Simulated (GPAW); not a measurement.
Nb3Sn:

```
Sn Nb
1.0
     5.28210    0.00000    0.00000
     0.00000    5.28210    0.00000
     0.00000    0.00000    5.28210
Sn Nb
2 6
Direct
  0.50000 0.50000 0.50000
  0.00000 0.00000 0.00000
  0.00000 0.50000 0.25000
  0.00000 0.50000 0.75000
  0.50000 0.25000 0.00000
  0.75000 0.00000 0.50000
  0.50000 0.75000 0.00000
  0.25000 0.00000 0.50000
```

| Property | Result |
| --- | --- |
| Program | GPAW 26.7.0 |
| Task | relaxation of cell and atoms |
| Functional | PBEsol |
| Dispersion | D3(BJ) |
| Potentials or basis | PAW data sets generated in the run's folder for this functional |
| Cutoff | 600 eV |
| Basis | pw |
| k mesh | 4 × 4 × 4 |
| Occupations | fermi-dirac, width 0.05 eV |
| Spin | no spin polarisation |

At the start: pressure -9.5 GPa; volume 18.42 Å³/atom.

Task: How do energy, volume and symmetry change on relaxing?

Result: Over 4 steps the energy falls by 31.5 meV/atom and the volume is 17.42 Å³/atom (-5.4 %); space group Pm-3n (No. 223, to 0.05 Å).

Step by step:
| step | energy change (eV) | largest force (eV/Å) | pressure (GPa) | volume (Å³) |
| --- | --- | --- | --- | --- |
| 1 | 0.0000 | 0.0000 | -9.47 | 147.37 |
| 2 | -0.0487 | 0.0000 | -8.59 | 146.52 |
| 3 | -0.2512 | 0.0001 | 0.60 | 138.89 |
| 4 | -0.2520 | 0.0001 | -0.03 | 139.35 |

Final structure:
```
Sn Nb
1.0
     5.18447    0.00000    0.00000
     0.00000    5.18447    0.00000
     0.00000    0.00000    5.18447
Sn Nb
2 6
Direct
  0.50000 0.50000 0.50000
  0.00000 0.00000 0.00000
  0.00000 0.50000 0.25000
  0.00000 0.50000 0.75000
  0.50000 0.25000 0.00000
  0.75000 0.00000 0.50000
  0.50000 0.75000 0.00000
  0.25000 0.00000 0.50000
```

Caveat: the real-space grid changes only in steps as the cell moves; pairwise dispersion overbinds metals, which lowers pressure and volume.

The PBEsol+D3(BJ) cell relaxation behind this (8 atoms in its input) took 5.3 min of wall time on one thread of Arm Neoverse V2. The host was shared, so the time is rough.
